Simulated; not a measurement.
## H₂WO₄ — O-17 NMR of the central transition

Cell: a Materials Project structure (computed, not necessarily an observed phase), taken as it stands.

Space group Pnma (No. 62); a = 10.9769, b = 5.4555, c = 5.2464 Å.

| site | Wyckoff | site symmetry | x | y | z |
| --- | --- | --- | --- | --- | --- |
| H1 | 4c | .m. | 0.4908 | 0.7500 | 0.0804 |
| H5 | 4c | .m. | 0.5242 | 0.2500 | 0.2277 |
| W | 4c | .m. | 0.2247 | 0.7500 | 0.0125 |
| O13 | 4c | .m. | 0.5668 | 0.7500 | 0.4197 |
| O16 | 4c | .m. | 0.4330 | 0.7500 | 0.9366 |
| O17 | 8d | 1 | 0.7254 | 0.9997 | 0.7475 |

One atom of each set is listed.

Computed with an electronic-structure code: DFT, PBE, plane waves and PAW, scalar-relativistic, 420 eV cutoff, Γ-centred 2×4×4 k-points, Fermi–Dirac smearing 0.02 eV.

O-17 has I = 5/2 and Q = -25.58 mb (Pyykkö 2018); at 18.8 T its Larmor frequency is ν₀ = 108.6 MHz. Only the quadrupole interaction is simulated: positions count from each site's isotropic chemical shift, and shift anisotropy, dipolar and J coupling are left out, though they dominate static lines narrower than about 10 kHz.

Q: Give C_Q, η, the quadrupolar product P_Q = |C_Q|(1 + η²/3)^½, the second-order isotropic shift and the breadth of the pattern (static powder) for each O site.

A: 

| site | first shell | C_Q (MHz) | η | P_Q (MHz) | δ_QIS (ppm) | breadth (kHz) |
| --- | --- | --- | --- | --- | --- | --- |
| O13 | 1 W at 1.77 Å; also 2 H at 1.97–2.10 Å | 1.13 | 0.86 | 1.26 | -0.809 | 0.656 |
| O16 | 2 H at 0.98–0.99 Å, angle 111°; also 1 W at 2.32 Å | 10.2 | 0.59 | 10.8 | -59.2 | 46.0 |
| O17 | 2 W at 1.93–1.94 Å, angle 164° | -3.23 | 0.27 | 3.27 | -5.45 | 3.74 |

δ_QIS = −(ν_Q²/30ν₀²)[I(I+1) − 3/4](1 + η²/3) × 10⁶ ppm with ν_Q = 3|C_Q|/[2I(2I−1)]; it falls as 1/B₀² in ppm, and the breadth as 1/B₀ in kHz.

At O16 V_zz stands upright on the plane of its two bonds (within 1°). At O17 V_zz points along the line of its two bonds (within 11°).

At this cell the principal stresses reach 5 GPa in size with PBE, which can matter for small gradients. The largest force is 1.4 eV/Å, so the atoms aren't at the calculated equilibrium and relaxing them would move these values. Without spin–orbit coupling the gradients at and beside W can be off by some per cent, at some sites by more.

Cost: the run behind this (28 atoms in its input) took 57 s of wall time on one thread of Intel Xeon Platinum 8259CL (Skylake/Cascade Lake). Command: `dft run input.yaml --threads 1 --pin off --max-ram 2560MiB --backend cpu --events-out ev --progress --plain --runs-dir out`. The host was shared, so the time is rough. The program was a development build.
